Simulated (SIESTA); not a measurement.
SiO2 under changes of volume

One of the cells (13.655 Å³/atom); the others are scaled copies at fixed shape and fractional positions:

```
CELL_PARAMETERS angstrom
5.06052 0.00000 0.00000
-2.53026 4.38254 0.00000
0.00000 0.00000 5.54135
ATOMIC_POSITIONS crystal
Si 0.50000 0.00000 0.00000
Si 0.50000 0.50000 0.66667
Si 0.00000 0.50000 0.33333
O 0.20861 0.79139 0.16667
O 0.20861 0.41721 0.50000
O 0.41721 0.20861 0.83333
O 0.79139 0.20861 0.16667
O 0.79139 0.58279 0.50000
O 0.58279 0.79139 0.83333
```

The cell comes from a database or a generator and needn't be the stable form of this composition.

| Property | Result |
| --- | --- |
| Program | SIESTA 5.4.2 |
| Functional | LDA |
| Potentials or basis | PseudoDojo 0.4 standard (LDA files) |
| Basis | DZP (energy shift 0.003 Ry) |
| Grid cutoff | 800 Ry |
| Energy shift | 0.003 Ry |
| k mesh | 4 × 4 × 4 |
| Occupations | fermi-dirac, width 0.05 eV |
| Spin | no spin polarisation |

```csv
volume (Å³/atom),energy over the lowest point (meV/atom),pressure (GPa),gap on the mesh (eV),largest force (eV/Å)
12.836,?,?,?,?
13.109,11.48,7.4,5.92,0.607
13.382,2.45,3.3,5.82,0.431
13.655,0.00,-0.4,5.70,0.270
13.928,3.52,-3.7,5.57,0.121
14.201,12.41,-6.7,5.43,0.016
14.474,26.19,-9.4,5.28,0.142
```

What does the run at 12.836 Å³/atom give?

Energy over the lowest point 27.79 meV/atom; pressure 11.9 GPa; gap on the mesh 6.02 eV; largest force 0.799 eV/Å.

Worked out: A Birch-Murnaghan fit of order 3 (a polynomial in V^(-2/3)) to the other rows has its minimum at 13.63 Å³/atom with B0 = V·E''(V) = 176 GPa and B' = 4.0 at fixed shape and positions, which overstates the stiffness. It gives 27.80 meV/atom at 12.836 Å³/atom, against the run's 27.79, and -dE/dV = 11.9 GPa, against 11.9. A parabola through the other rows of the gap, of slope -3.9 eV per unit of ln V there, extrapolates to 6.01 eV, against the run's 6.02.

Energies are extrapolated to zero smearing.

Caveats: the basis of atomic orbitals isn't converged, which shifts pressures, moduli and gaps.

A mesh can miss the band edges.

Time and hardware: 7 timed runs behind this (LDA single point; inputs of 9 atoms) needed 71 to 83 s of wall time each (median 76 s), on one thread of Arm Neoverse V2. Launch command of the longest: `siesta SiO2.fdf > SiO2.out 2>&1`. The hosts were shared, so the times are rough.
